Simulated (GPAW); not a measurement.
# TaSe2 (P-3m1) in GPAW: energy-loss spectrum with PBE+U

Aim: the energy-loss spectrum of TaSe2 with PBE+U.

Program: GPAW 26.7.0. These are calculated values, not measurements. Logs are shortened: lines on timing, memory, paths and dates and some standing lists are left out, and cuts for length are marked. The log counts tension as positive stress, the text compression.

## 1. The structure

Symmetry: P-3m1, No. 164, trigonal system. Conventional cell: a = 3.510 Å, b = 3.510 Å, c = 6.600 Å, α = 90.00°, β = 90.00°, γ = 120.00°. Around Ta (site symmetry -3m) lie 6 Se at 2.60 Å. Se (site symmetry 3m) is surrounded by 3 Ta at 2.60 Å.

The cell is a database's computed one.

## 2. Energy-loss spectrum, PBE+U

The input, run.py:

```python
import numpy as np
from ase.dft.bandgap import bandgap
from ase.io import write
from ase.spacegroup import crystal
from gpaw import GPAW, PW, setup_paths
from gpaw.response.df import DielectricFunction

setup_paths.insert(0, '.')

# Ta 1a
# Se 2d
atoms = crystal(['Ta', 'Se'],
                basis=[[0.0, 0.0, 0.0],
                       [0.3333333333, 0.6666666667, 0.24660727]],
                spacegroup=164, setting=1,  # P-3m1
                cellpar=[3.50984768, 3.50984768, 6.59959885, 90.0, 90.0, 120.0],
                primitive_cell=True)

calc = GPAW(mode=PW(500),
            xc='PBE',
            kpts={'size': (7, 7, 4), 'gamma': True},
            occupations={'name': 'fermi-dirac', 'width': 0.05},
            setups={'Se': 'jth', 'Ta': 'jth:d,3.5'},
            nbands=-13,
            convergence={'density': 1e-06},
            maxiter=150,
            txt='gpaw.txt')
atoms.calc = calc
energy = atoms.get_potential_energy()
calc.write('gs.gpw')
write('result.traj', atoms)
print(f'Energy: {energy:.6f} eV')
print('Fermi level:', round(calc.get_fermi_level(), 4), 'eV')
print(f'Gap: {bandgap(calc)[0]:.4f} eV, direct: {bandgap(calc, direct=True)[0]:.4f} eV')

dense = calc.fixed_density(kpts={'size': (9, 9, 4), 'gamma': True},
                           nbands=79, convergence={'bands': 73, 'eigenstates': 1e-7},
                           update_fermi_level=True, txt='dense.txt')
dense.write('dense.gpw', mode='all')

df = DielectricFunction('dense.gpw', frequencies={'type': 'nonlinear', 'domega0': 0.1, 'omega2': 10},
                        eta=0.1, ecut=70, nbands=73, txt='df.txt')
for i, q_c in enumerate([[0.0, 0.0, 0.25], [0.0, 0.0, 0.5]]):
    eels0, eels = df.get_eels_spectrum(xc='RPA', q_c=q_c, filename=f'eels_{i}.csv')
    q = np.linalg.norm(2 * np.pi * np.array(q_c) @ atoms.cell.reciprocal())
    w = df.get_frequencies()
    print(f'|q| = {q:.4f} 1/A: loss peak at {w[eels[w < 45].argmax()]:.3f} eV (below 45 eV)')
```

Potentials or basis: JTH PAW 2.0, PBE, pw.

Run with:

```
OMP_NUM_THREADS=1 python run.py
```

gpaw.txt:

```text
__  _  _
 | _ |_)|_||  |
 |__||  | ||/\| - 26.7.0

Input parameters:
  mode=PW(ecut=500.0),
  convergence={'density': 1e-06},
  kpts=MonkhorstPack(size=(7, 7, 4), gamma=True),
  maxiter=150,
  nbands=-13,
  occupations=Occupations(name='fermi-dirac', width=0.05),
  setups={'Se': 'jth', 'Ta': 'jth:d,3.5'},
  xc=XC(name='PBE')

Diagonalizing LCAO Hamiltonian
Converting LCAO to pw mode

            Se

         Se

       Ta

Atoms  # Å, Bohr magnetons
|   | symbol |         x |        y |        z |    initial magnetic moments |
|---|--------|-----------|----------|----------|-----------------------------|
| 0 |     Ta |  0.000000 | 0.000000 | 0.000000 | ( 0.0000,  0.0000,  0.0000) |
| 1 |     Se | -0.000000 | 2.026412 | 1.627509 | ( 0.0000,  0.0000,  0.0000) |
| 2 |     Se |  1.754924 | 1.013206 | 4.972090 | ( 0.0000,  0.0000,  0.0000) |

Unit cell  # Å
| periodic |         x |        y |        z |  lengths |     angles |
|----------|-----------|----------|----------|----------|------------|
|      yes |  3.509848 | 0.000000 | 0.000000 | 3.509848 |  90.000000 |
|      yes | -1.754924 | 3.039617 | 0.000000 | 3.509848 |  90.000000 |
|      yes |  0.000000 | 0.000000 | 6.599599 | 6.599599 | 120.000000 |

Number of symmetries: 12
Symmetry operations  # r_c * U_cc + t_c -> r_c
|    | kind |            matrix            |
|----|------|------------------------------|
|  0 |  σ   |  1, 1, 0,  0,-1, 0,  0, 0, 1 |
|  1 |  S6  |  1, 1, 0, -1, 0, 0,  0, 0,-1 |
|  2 |  E   |  1, 0, 0,  0, 1, 0,  0, 0, 1 |
|  3 |  C2  |  1, 0, 0, -1,-1, 0,  0, 0,-1 |
|  4 |  C2  |  0, 1, 0,  1, 0, 0,  0, 0,-1 |
|  5 |  C3  |  0, 1, 0, -1,-1, 0,  0, 0, 1 |
|  6 |  S6  |  0,-1, 0,  1, 1, 0,  0, 0,-1 |
|  7 |  σ   |  0,-1, 0, -1, 0, 0,  0, 0, 1 |
|  8 |  σ   | -1, 0, 0,  1, 1, 0,  0, 0, 1 |
|  9 |  i   | -1, 0, 0,  0,-1, 0,  0, 0,-1 |
| 10 |  C3  | -1,-1, 0,  1, 0, 0,  0, 0, 1 |
| 11 |  C2  | -1,-1, 0,  0, 1, 0,  0, 0,-1 |

BZ-sampling:
  Number of BZ points: 196
  Number of IBZ points: 28

  Monkhorst-Pack size: [7, 7, 4]
  Monkhorst-Pack shift: [0.0, 0.0, 0.125]

K-points  # in reciprocal-cell coordinates
|     |                                coordinates |     weight |
|-----|--------------------------------------------|------------|
|   0 | (  0.00000000,   0.00000000,   0.00000000) | 0.00510204 |
|   1 | (  0.00000000,   0.00000000,   0.25000000) | 0.01020408 |
|   2 | (  0.00000000,   0.00000000,   0.50000000) | 0.00510204 |
|   3 | (  0.14285714,   0.00000000,  -0.25000000) | 0.03061224 |
|   4 | (  0.14285714,   0.00000000,   0.00000000) | 0.03061224 |
|   5 | (  0.14285714,   0.00000000,   0.25000000) | 0.03061224 |
|   6 | (  0.14285714,   0.00000000,   0.50000000) | 0.03061224 |
|   7 | (  0.28571429,  -0.14285714,   0.00000000) | 0.03061224 |
|   8 | (  0.28571429,  -0.14285714,   0.25000000) | 0.06122449 |
|   9 | (  0.28571429,  -0.14285714,   0.50000000) | 0.03061224 |
| ... |                                            |            |
|  27 | (  0.42857143,   0.42857143,   0.50000000) | 0.03061224 |

Plane wave coefficients: 1809
Cutoff: 500.0 eV

Spin-components: 1 (collinear spins)
Bands:           25
Projectors:      14
Spin-degeneracy: 2
Datatype:        complex128

Parallelization:
  kpt:    1
  domain: 1
  band:   1

Density:
  Valence electrons: 25.0
  Components: 1
  Grid points: [20 20 35]
  Charge: 0.0  # |e|

Potential:
  Grid points: [20 20 35]

species:
  Ta:
    name:    Tantalum
    Z:       73.0
    valence: 13
    core:    60
    charge:  0.0  # [|e|]
    Hubbard: {U: 3.5,  # eV
              l: 2,
              scale: True}
    compensation charges:
      type: sinc
      rc: 1.12  # [Å]
      lmax: 2
    cutoffs:
      filter: 1.28  # [Å]
      core: 3.50  # [Å]
    projectors
    | kind |    occ | energy [eV] | rcut [Å] |
    |------|--------|-------------|----------|
    |   5s |  2.000 |     -73.003 |    1.172 |
    |   6s |  2.000 |      -5.443 |    1.172 |
    |   5p |  6.000 |     -39.399 |    1.272 |
    |   6p |  0.000 |      -1.391 |    1.272 |
    |   5d |  3.000 |      -3.591 |    1.172 |
    |    d |        |       4.082 |    1.172 |

    Using partial waves for Ta as LCAO basis

  Se:
    name:    Selenium
    Z:       34.0
    valence: 6
    core:    28
    charge:  0.0  # [|e|]
    compensation charges:
      type: bessel
      rc: 1.06  # [Å]
      lmax: 2
    cutoffs:
      filter: 1.17  # [Å]
      core: 2.70  # [Å]
    projectors
    | kind |    occ | energy [eV] | rcut [Å] |
    |------|--------|-------------|----------|
    |   4s |  2.000 |     -17.287 |    1.170 |
    |    s |        |      20.409 |    1.170 |
    |   4p |  4.000 |      -6.511 |    1.008 |
    |    p |        |      40.817 |    1.008 |

    Using partial waves for Se as LCAO basis

Reference energy: -556867.036147  # eV

eigensolver:
  PPCG
  Converge bands: occupied
  niter=2

density mixing:
  MSR1-Mixer
  Pratt-step length: 0.05
  Maximum mixing coefficient: 0.75
  Old densities: 10
  SVD Regularization: 0.005
  Good broyden scale: 1.0
  Trust region scale: 1.0
  Backstep threshold: 4.0
  History deletion threshold: 6.0
  Fourier metric: weight=20.0, sigma=0.015

occupation numbers:
  Fermi-Dirac:
    width: 0.0500  # eV

poisson solver:
  ecut: 4000.0  # eV

xc functional:
  name: PBE with 2 nearest neighbor stencil

convergence criteria:
- Maximum integral of absolute [dens]ity change: 1e-06 electrons / valence electron
- Maximum [total energy] change in last 3 cyles: 0.0005 eV / valence electron
- Maximum integral of absolute [eigenst]ate change: 4e-08 eV^2 / valence electron
maximum number of iterations: 150

SCF iterations
|iter     | |      energy | eigst |  dens |
|---------|-|-------------|-------|-------|
|iter:   1| |  -15.917595 | -0.10 |       |
|iter:   2| |  -15.731486 | -2.30 | -1.08 |
|iter:   3| |  -15.230992 | -1.51 | -1.12 |
|iter:   4| |  -15.217776 | -2.62 | -1.58 |
|iter:   5| |  -15.223652 | -3.44 | -1.93 |
|iter:   6| |  -15.220729c| -3.70 | -2.13 |
|iter:   7| |  -15.221125c| -5.32 | -3.01 |
|iter:   8| |  -15.221257c| -5.71 | -3.37 |
|iter:   9| |  -15.221259c| -6.28 | -3.79 |
|iter:  10| |  -15.221248c| -7.06 | -4.15 |
|iter:  11| |  -15.221244c| -7.99c| -4.68 |
|iter:  12| |  -15.221243c| -8.40c| -5.12 |
|iter:  13| |  -15.221243c| -9.17c| -5.87 |
|iter:  14| |  -15.221243c| -9.79c| -6.59c|

Converged in 14 steps
Energy contributions relative to reference atoms: (reference = -556867.036147)

Energy contributions:
  Kinetic:          21.201401
  Coulomb:         -23.489859
  Zero:              0.945581
  External:          0.000000
  Xc:              -13.867591
  Entropy:          -0.021551
  Spinorbit:         0.000000
  ----------------------------
  Free energy:     -15.232019
  Extrapolated:    -15.221243

dipole moment: (-12.109230, -20.973802, -45.538194)  # |e|*Ang

Fermi level: 5.707
Eigenvalues  # (at kpt = [0.000, 0.000, 0.000])
| band index |      eig [eV] | occ [0-2] |
|------------|---------------|-----------|
|          0 |       -64.369 |     2.000 |
|        ... |               |           |
|          5 |        -7.946 |     2.000 |
|          6 |        -1.031 |     2.000 |
|          7 |         2.228 |     2.000 |
|          8 |         2.228 |     2.000 |
|          9 |         4.019 |     2.000 |
|         10 |         5.212 |     2.000 |
[... 8 lines left out ...]
|         19 |        14.424 |     0.000 |
|         20 |        14.424 |     0.000 |
|        ... |               |           |
|         24 |        18.795 |     0.000 |

No gap
No difference between direct/indirect transitions
# Writing to gs.gpw (mode='')
```

It took 3.7 min on 1 thread of Arm Neoverse V2, shared host; peak memory 0.52 GiB.

Results:

* Free energy: -15.2320 eV
* Band gap on the k mesh: none (metal or under the smearing width)

Caveat: the highest transitions drop out of the frequency grid; the program truncates these outside data sets; response on these states lacks terms of the Hamiltonian; the Lanczos chain is short for so many electrons, so humps in the spectrum may be artefacts; U without spin polarisation on a metal has little footing. Spin-orbit coupling is left out, which matters for the levels of Ta.
